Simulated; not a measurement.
# WSeS: further runs

The runs below take WSeS through band structure, with LDA, r2SCAN.

Everything below comes from runs of the program. Logs are shortened: lines on timing, memory, paths and dates and some standing lists are left out, and cuts for length are marked.

## Step 1: The structure

The cell holds a slab with vacuum, 6 atoms: a = 3.248 Å, b = 3.248 Å, c = 22.773 Å, α = 90.00°, β = 90.00°, γ = 120.00°.

## Step 2: Band structure, LDA

input.yaml

```yaml
crystal:
  lattice:
    - [3.2478306547, 0.0, 0.0]
    - [-1.6239153274, 2.8127038542, 0.0]
    - [0.0, 0.0, 22.77338267]
  atoms:
    - { symbol: W, position: [0.3333333333, 0.6666666667, 0.4513228] }
    - { symbol: W, position: [0.0, 0.0, 0.15054715] }
    - { symbol: Se, position: [0.0, 0.0, 0.37720394] }
    - { symbol: Se, position: [0.0, 0.0, 0.52538137] }
    - { symbol: S, position: [0.3333333333, 0.6666666667, 0.21810246] }
    - { symbol: S, position: [0.3333333333, 0.6666666667, 0.08304627] }
hamiltonian:
  xc: lda
  pseudopotentials: { kind: paw }
kpoints:
  mp_grid: { grid: [9, 9, 2] }
  band_path:
    path:
      - [[0.0, 0.0, 0.0], [0.5, 0.0, 0.0], [0.3333333333, 0.3333333333, 0.0], [0.0, 0.0, 0.0], [0.0, 0.0, 0.5], [0.5, 0.0, 0.5], [0.3333333333, 0.3333333333, 0.5], [0.0, 0.0, 0.5]]
      - [[0.5, 0.0, 0.5], [0.5, 0.0, 0.0]]
      - [[0.3333333333, 0.3333333333, 0.0], [0.3333333333, 0.3333333333, 0.5]]
    npoints: 14
scf:
  occupations: { method: fermi_dirac, width: 0.05 }
  n_extra_bands: 15
output:
  forces: true
  stress: true
  eigenvalues: true
  fatbands: true
```

Potentials or basis: built-in PAW.

Launch:

```console
$ dft run input.yaml --threads 2 --pin off --max-ram 5632MiB --backend cpu --events-out ev --progress --plain --runs-dir out
```

Log:

```text
Warning: RAYON_NUM_THREADS=2 ignored (pool sized by the plan → 2); use --threads N
scf.n_extra_bands = 15 over 36 filled bands (N_el = 72.0): the run solves 51 bands
Engine: dft, aarch64-unknown-linux-gnu
Pseudopotentials: kind: paw
Pseudopotential: W, paw, valence charge 14, recommended cutoff 420 eV (normal), W.paw
Pseudopotential: Se, paw, valence charge 16, recommended cutoff 420 eV (normal), Se.paw
Pseudopotential: S, paw, valence charge 6, recommended cutoff 420 eV (normal), S.paw
Functional definition: SPW92
  exchange = slater_x
  correlation = pw_c
Crystal: 6 atoms, lattice volume = 208.039 Å³
Basis set: ecut = 420 eV, 4157 PW (Γ)
Bands: 51, of which v1, the nominal top of the filled ones, is band 36 counted from 1 (35 counted from 0)
Symmetry: 6 space group operations
Space group: P3m1 (ITA 156), of the structure as read, at distance tolerance 5.9e-5 Å
k-points: 24 of 162 (time reversal used)
Non-local potential: W, projectors of the file, l = 0: 3, l = 1: 2, l = 2: 2, l = 3: 1
Non-local potential: Se, projectors of the file, l = 0: 2, l = 1: 2, l = 2: 3, l = 3: 1
Non-local potential: S, projectors of the file, l = 0: 2, l = 1: 2, l = 2: 2
PAW form: soft (Blöchl's): semilocal exchange-correlation on the pseudo side does not see the compensation charge
PAW frozen core: W, regenerated for the run's functional, and the local potential with it (the file was generated under x = pbe(κ = 0.804, μ = 0.2195149727645171), c = pbe(β = 0.06672455060314922))
PAW frozen core: Se, regenerated for the run's functional, and the local potential with it (the file was generated under x = pbe(κ = 0.804, μ = 0.2195149727645171), c = pbe(β = 0.06672455060314922))
PAW frozen core: S, regenerated for the run's functional, and the local potential with it (the file was generated under x = pbe(κ = 0.804, μ = 0.2195149727645171), c = pbe(β = 0.06672455060314922))
PAW one-centre angular grid: W, 590 points (default); XC on 64 Gauss nodes
PAW one-centre angular grid: Se, 590 points (default); XC on 64 Gauss nodes
PAW one-centre angular grid: S, 110 points (default); XC on 64 Gauss nodes
Initial density: superposition of atomic densities (neutral atoms: chi_scale 0, normalization atom), corrected by the library's trained network
Initial wavefunctions: pseudopotential atomic-orbital guess
Functional: x = slater, c = lda
SCF iter   1: F=—  HF=-32769.581513 eV  |F-HF|=—  |Δ(HF+E_count)|=         —  Δρ=6.67e-3  dr2=1.69e-1  ethr=1.77e-3  ⟨swp⟩=8.3  Hψ=5739  notcnv=0  defer=56
preconditioner: auto → Resta (q_TF=auto, 2.286 Å⁻¹)  ε∞=3.2  [insulator: Δε(μ)=0.778 eV  Ē_g=10.383 eV  σ=0.050 eV  W_gap=1.00  n_scr=34 (ndim 8)  ℏωp=15.4 eV  f_vac=0.434  D(μ)=0.00/eV (n_scr^D=0)  ε∞_Penn≈3.2  vacuum switching on, ρ_ref=7.8e-3 e/Å³]
SCF iter   2: F=—  HF=-32769.566901 eV  |F-HF|=—  |Δ(HF+E_count)|=   1.46e-2  Δρ=3.62e-3  dr2=4.80e-2  ethr=2.35e-4  ⟨swp⟩=3.0  Hψ=2089  notcnv=0  defer=156
SCF iter   3: F=—  HF=-32769.561172 eV  |F-HF|=—  |Δ(HF+E_count)|=   5.73e-3  Δρ=1.95e-3  dr2=4.24e-3  ethr=6.67e-5  ⟨swp⟩=2.0  Hψ=1509  notcnv=0  defer=156
SCF iter   4: F=—  HF=-32769.562251 eV  |F-HF|=—  |Δ(HF+E_count)|=   1.08e-3  Δρ=7.84e-4  dr2=6.22e-3  ethr=5.89e-6  ⟨swp⟩=2.2  Hψ=1558  notcnv=0  defer=156
SCF iter   5: F=—  HF=-32769.561732 eV  |F-HF|=—  |Δ(HF+E_count)|=   5.19e-4  Δρ=1.58e-4  dr2=9.37e-5  ethr=5.89e-6  ⟨swp⟩=2.0  Hψ=1198  notcnv=0  defer=156
SCF iter   6: F=—  HF=-32769.561651 eV  |F-HF|=—  |Δ(HF+E_count)|=   8.15e-5  Δρ=1.11e-4  dr2=8.80e-5  ethr=1.30e-7  ⟨swp⟩=2.3  Hψ=1768  notcnv=0  defer=156
SCF iter   7: F=—  HF=-32769.561642 eV  |F-HF|=—  |Δ(HF+E_count)|=   8.86e-6  Δρ=3.13e-5  dr2=3.42e-6  ethr=1.22e-7  ⟨swp⟩=2.0  Hψ=1289  notcnv=0  defer=156
SCF iter   8: F=—  HF=-32769.561641 eV  |F-HF|=—  |Δ(HF+E_count)|=   6.05e-7  Δρ=1.20e-5  dr2=3.92e-7  ethr=4.75e-9  ⟨swp⟩=2.0  Hψ=1448  notcnv=0  defer=156
SCF iter   9: F=—  HF=-32769.561641 eV  |F-HF|=—  |Δ(HF+E_count)|=   7.49e-8  Δρ=3.43e-6  dr2=1.06e-7  ethr=1.39e-10  ⟨swp⟩=16.9  Hψ=6679  notcnv=0
SCF iter  10: F=-32769.561641 eV  HF=-32769.561641 eV  |F-HF|=2.73e-8  |Δ(HF+E_count)|=   9.50e-9  Δρ=1.92e-6  dr2=3.39e-8  ethr=1.39e-10  ⟨swp⟩=5.6  Hψ=3912  notcnv=0
SCF 1 converged in 10 iterations: F = -32769.561641 eV  dr2 = 3.39e-8
NSCF: frozen V_eff on 129 k-points
SCF converged after 10 iterations
Free energy (F): -32769.561641 eV
Harris-Foulkes:  -32769.561641 eV  (|F-HF|=2.73e-8)
Internal energy: -32769.561625 eV  (E = F + TS)
E sigma→0 (E₀):  -32769.561633 eV
Entropy (-TS):   -0.000016 eV (-0.003 meV/atom)
Fermi energy:    4.525903 eV
--- Per-component energies (eV) ---
  E_band       = -1617.647647
  E_kinetic    = 1356.253846
  E_local      = -51084.165689  (includes V_loc(G=0)·N_el)
  E_nonlocal   = -1105.834715
  E_hartree    = 24956.705237
  E_xc         = -930.873975
  E_vxc        = -851.768779  (∫ρ·V_xc dr)
  E_paw        = -21411.272802  (= ΣΔE_a)
  E_vpaw       = 154.484546  (= ΣTr[D̂ρ^β])
  E_aug_tail   = -0.001382  (compensation charges beyond the density's cutoff)
  E_ewald      = 15444.320429
  E_core_change = 5.307425  (= ΣΔE_core)
  E_smearing   = -0.000016  (= −TS)
  E_closure    = 0.000000  (closes the sum)
  Σ components = -32769.561641   (vs F -32769.561641, Δ=0.00e0)
--- Forces (eV/Å), atoms counted from 1 ---
  atom   1  W      0.00000000    -0.00000000    -0.01538528
  atom   2  W     -0.00000000     0.00000000     0.01347179
  atom   3  Se    -0.00000000    -0.00000000     0.32004961
  atom   4  Se    -0.00000000     0.00000000    -0.39161889
  atom   5  S      0.00000000     0.00000000    -0.32339638
  atom   6  S      0.00000000    -0.00000000     0.39785039
  max |Σ_I F_I| component: 9.71e-4 eV/Å
--- Stress (GPa, compression-positive) ---
       -3.544062      -0.000000       0.000000
       -0.000000      -3.544062       0.000000
        0.000000       0.000000      -2.238856
  P = ⅓ Tr σ = -3.1090 GPa (-31.090 kbar)
--- Band table (eV; the first three rows and the last of 24) ---
  k-point 0: bands = ["-70.5357", "-69.7427", "-43.5251", "-43.5251", "-43.5206", "-43.5206", "-43.4967", "-43.4967", "-43.4907", "-43.4907", "-43.4851", "-43.4785", "-34.7635", "-34.6695", "-34.6695", "-34.0474", "-33.8633", "-33.8633", "-11.0872", "-10.8157", "-9.5748", "-9.3683", "-2.7030", "-2.1828", "0.4336", "0.4336", "1.3323", "1.6602", "1.6602", "1.8789", "1.8789", "2.0657", "3.0435", "3.0435", "3.4809", "3.9040", "6.1833", "6.1833", "6.4494", "6.4494", "7.2400", "7.2400", "7.3911", "7.3911", "8.2254", "8.7244", "9.1668", "9.6205", "10.7063", "11.5229", "11.7487"]
  k-point 1: bands = ["-70.5357", "-69.7427", "-43.5251", "-43.5251", "-43.5206", "-43.5206", "-43.4967", "-43.4967", "-43.4907", "-43.4907", "-43.4851", "-43.4785", "-34.7635", "-34.6694", "-34.6694", "-34.0474", "-33.8633", "-33.8633", "-11.0872", "-10.8157", "-9.5748", "-9.3683", "-2.7030", "-2.1828", "0.4336", "0.4336", "1.3323", "1.6602", "1.6602", "1.8789", "1.8789", "2.0657", "3.0435", "3.0435", "3.4809", "3.9040", "6.1833", "6.1833", "6.4494", "6.4494", "7.2400", "7.2400", "7.3911", "7.3911", "8.2295", "8.7045", "9.1938", "9.6161", "10.6889", "11.5157", "11.7445"]
  k-point 2: bands = ["-70.5342", "-69.7412", "-43.5251", "-43.5245", "-43.5206", "-43.5200", "-43.4969", "-43.4968", "-43.4910", "-43.4908", "-43.4848", "-43.4782", "-34.7577", "-34.7020", "-34.6771", "-34.0408", "-33.8954", "-33.8707", "-10.8995", "-10.6219", "-9.4756", "-9.3051", "-2.4820", "-1.9357", "-0.0282", "0.6188", "0.7676", "1.3279", "1.3814", "1.4253", "2.0700", "2.1963", "2.7294", "3.0162", "3.4275", "3.7270", "6.0489", "6.0967", "6.2775", "6.5341", "6.6725", "6.8690", "7.1500", "7.5464", "8.9594", "9.1941", "9.5381", "10.2730", "10.9954", "11.8372", "12.4742"]
  k-point 23: bands = ["-70.5215", "-69.7286", "-43.5227", "-43.5219", "-43.5180", "-43.5173", "-43.4985", "-43.4979", "-43.4925", "-43.4920", "-43.4824", "-43.4756", "-34.8743", "-34.8446", "-34.7076", "-34.0646", "-34.0358", "-33.9840", "-8.8620", "-8.6198", "-8.3640", "-8.3230", "-2.1482", "-1.7771", "-1.3773", "-1.2232", "-0.9095", "-0.3653", "-0.3064", "0.3118", "0.4785", "0.7467", "1.3377", "1.7043", "3.3907", "4.1287", "4.9223", "5.9219", "6.6854", "7.0290", "7.3341", "7.7144", "8.6017", "9.2043", "9.9025", "10.1126", "10.1814", "10.9272", "12.5987", "12.6941", "13.9969"]
```

Wall time 78 s (2 threads of Arm Neoverse V2, shared host); peak memory 0.9 GiB.

Results:

* Free energy: -32769.5616 eV
* Largest force: 0.398 eV/Å
* Band gap on the k mesh: 0.79 eV, direct
* Band gap along the path: 0.79 eV, direct

Forces on the atoms (eV/Å):
```
W    0.000  0.000 -0.015
W    0.000  0.000  0.013
Se   0.000  0.000  0.320
Se   0.000  0.000 -0.392
S    0.000  0.000 -0.323
S    0.000  0.000  0.398
```

Levels at the corners of the path, in eV from the valence-band top:
```tsv
point	band 32	band 33	band 34	band 35	band 36	band 37	band 38	band 39	band 40	band 41
Γ	-2.06	-1.09	-1.09	-0.65	-0.22	2.05	2.05	2.32	2.32	3.11
M	-2.26	-2.09	-1.51	-1.01	-0.74	1.84	2.31	2.60	2.85	3.21
K	-3.38	-2.79	-2.42	-0.74	0.00	0.79	1.79	2.56	2.90	3.21
Γ	-2.06	-1.09	-1.09	-0.65	-0.22	2.05	2.05	2.32	2.32	3.11
A	-2.06	-1.09	-1.09	-0.65	-0.22	2.05	2.05	2.32	2.32	3.11
L	-2.26	-2.09	-1.51	-1.01	-0.74	1.84	2.31	2.60	2.85	3.21
H	-3.38	-2.79	-2.42	-0.74	0.00	0.79	1.79	2.56	2.90	3.21
A	-2.06	-1.09	-1.09	-0.65	-0.22	2.05	2.05	2.32	2.32	3.11
L	-2.26	-2.09	-1.51	-1.01	-0.74	1.84	2.31	2.60	2.85	3.21
M	-2.26	-2.09	-1.51	-1.01	-0.74	1.84	2.31	2.60	2.85	3.21
K	-3.38	-2.79	-2.42	-0.74	0.00	0.79	1.79	2.56	2.90	3.21
H	-3.38	-2.79	-2.42	-0.74	0.00	0.79	1.79	2.56	2.90	3.21
```

Caveat: spin-orbit coupling is left out, which moves the levels of the heavy elements; the PAW data sets come from PBE, with cores solved anew for the run's functional, which leaves a small shift of forces and pressure.

[end of part 1 of 2]
